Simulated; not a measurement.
## Ni3Sn: iterations to self-consistency

Computed with an electronic-structure code, DFT PBE, scalar-relativistic, plane waves, PAW.

```cif
data_structure
_symmetry_space_group_name_H-M 'P 1'
_symmetry_Int_Tables_number 1
_cell_length_a 3.7349
_cell_length_b 3.7349
_cell_length_c 3.7349
_cell_angle_alpha 90.000
_cell_angle_beta 90.000
_cell_angle_gamma 90.000
_cell_volume 52.10
loop_
_atom_site_label
_atom_site_type_symbol
_atom_site_fract_x
_atom_site_fract_y
_atom_site_fract_z
_atom_site_occupancy
Ni1 Ni 0.00000 0.50000 0.50000 1
Ni2 Ni 0.50000 0.00000 0.50000 1
Ni3 Ni 0.50000 0.50000 0.00000 1
Sn1 Sn 0.00000 0.00000 0.00000 1
```

| Item | Value |
| --- | --- |
| plane-wave cutoff | 420 eV |
| Γ-centred k-mesh | 12×12×12 |
| occupation rule | Gaussian smearing, 0.1 eV |
| spin treatment | unpolarised |

Each run starts from superposed atomic densities and uses Broyden mixing with its automatic preconditioner, at most 120 iterations and the default threshold on the density residual; only the length of the Broyden history differs.

Question: Order these values of the length of the Broyden history from fewest iterations to most.
A. 3
B. 16
C. 2
D. 1

Answer: B (12 iterations), A (13 iterations), C (16 iterations), D (25 iterations).

```csv
length of the Broyden history,iterations,converged,"density residual (eV) at iterations 1, 3, 5"
1,25,yes,9.6 1.3 0.054
2,16,yes,9.6 1.3 0.17
3,13,yes,9.6 1.3 0.17
16,12,yes,9.6 1.3 0.17
```

Cost: 4 runs of about 0.96 core-minutes in all, on Intel Xeon Processor @ 2.70GHz (shared hosts).